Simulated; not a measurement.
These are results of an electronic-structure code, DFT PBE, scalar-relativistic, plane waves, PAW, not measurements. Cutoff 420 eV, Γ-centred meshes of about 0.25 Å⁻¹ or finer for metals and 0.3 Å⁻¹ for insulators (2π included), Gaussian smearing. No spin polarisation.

These are static total energies at zero pressure.

Compare these two cells of ZrAs2, each relaxed at this level.

A.

```
CELL_PARAMETERS angstrom
-1.78543 1.78543 4.37027
1.78543 -1.78543 4.37027
1.78543 1.78543 -4.37027
ATOMIC_POSITIONS crystal
Zr 0.00000 0.00000 0.00000
As 0.34181 0.34181 0.00000
As 0.65819 0.65819 0.00000
```

B.

```
CELL_PARAMETERS angstrom
-1.88064 1.88064 8.30595
1.88064 -1.88064 8.30595
1.88064 1.88064 -8.30595
ATOMIC_POSITIONS crystal
Zr 0.63710 0.63710 0.00000
Zr 0.36290 0.36290 0.00000
As 0.19263 0.19263 0.00000
As 0.80737 0.80737 0.00000
As 0.50000 0.00000 0.50000
As 0.00000 0.50000 0.50000
```

Problem. Which form is favoured at zero pressure, and by what margin per atom?

Solution. B is lower, by 35 meV/atom. A has space group I4/mmm (No. 139), 18.6 Å³/atom and no gap on its mesh; B has space group I4/mmm (No. 139), 19.6 Å³/atom and no gap. Counting As atoms around Zr (those within 1.25 times the shortest such distance or 1.15 times the sum of covalent radii), A has Zr 10 and B has Zr 9. The lower one is the more open, so pressure narrows the difference. Both come from trial cells of a structure search. A cell as deposited in COD, relaxed alike to Pnma, lies 88 meV/atom below the lower of the two.

Trial moments fell under 0.15 μB along the way in I4/mmm; another start might hold them. With atoms moved at random, B ended within 5 meV/atom of its own energy, in a cell of lower symmetry. Other cells relaxed within their symmetry can be saddle points.

Wall-clock times, where recorded: PBE single point (2 runs, 3 to 6 atoms), 11 to 40 s each on one thread; PBE cell relaxation (3 runs, 3 to 12 atoms), 1.8 to 16 min each on one thread; PBE phonon run, 20 min on 3 threads. They ran on Arm Neoverse V1. Launch command of the longest: `dft run input.yaml --threads 3 --pin off --max-ram 7680MiB --backend cpu --events-out ev --progress --plain --runs-dir out`. This isn't a like-for-like benchmark. The hosts were shared, so the times are rough. The program was a development build.
